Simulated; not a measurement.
The system is SrGe2Pd2.

```
Pd Sr Ge
1.0
    -2.20098    2.20098    5.14075
     2.20098   -2.20098    5.14075
     2.20098    2.20098   -5.14075
Pd Sr Ge
2 1 2
Direct
  0.75000 0.25000 0.50000
  0.25000 0.75000 0.50000
  0.00000 0.00000 0.00000
  0.37029 0.37029 0.00000
  0.62971 0.62971 0.00000
```

The cell is a database's computed one.

```yaml
Program: an electronic-structure code
Task: single point
Functional: PBE
Potentials_or_basis: built-in PAW
Cutoff: "420 eV (not typed: the program's choice for these potentials)"
k_mesh: 9 × 9 × 9
Occupations: fermi-dirac, width 0.05 eV
Spin: no spin polarisation
```

On this cell: pressure 2.3 GPa; largest force 0.123 eV/Å; band gap on the k mesh none (metal or under the smearing width).

The same run follows on a disturbed copy (atoms moved at random, drawn with an rms of 0.05 Å):

```
Pd Sr Ge
1.0
    -2.20098    2.20098    5.14075
     2.20098   -2.20098    5.14075
     2.20098    2.20098   -5.14075
Pd Sr Ge
2 1 2
Direct
  0.74570 0.25144 0.49014
  0.24307 0.73329 0.48459
  0.99815 0.98722 0.98759
  0.37958 0.37277 0.00563
  0.63826 0.62184 0.99697
```

**Question.** What changes?

**Answer.** The energy (extrapolated to zero smearing) moves by +8.2 meV/atom; pressure 2.5 GPa; largest force 0.513 eV/Å; band gap on the k mesh none (metal or under the smearing width).

Forces in eV/Å, atoms in the order of the input:
```
Pd  -0.197  0.360 -0.097
Pd   0.238  0.277  0.294
Sr   0.098  0.078  0.083
Ge  -0.326 -0.395 -0.030
Ge   0.186 -0.320 -0.250
```

Stress tensor (GPa, compression positive):
```
 2.06 -0.01 -0.65
-0.01  3.14 -0.13
-0.65 -0.13  2.19
```

Timing: of two timed runs behind this (PBE single point; inputs of 5 atoms), the shorter took 8.3 s of wall time and the longer 68 s, on 2 threads of Arm Neoverse V1. Launch command: `dft run input.yaml --threads 2 --pin off --max-ram 5120MiB --backend cpu --events-out ev --progress --plain --runs-dir out`. The hosts were shared with other jobs. The program was a development build.
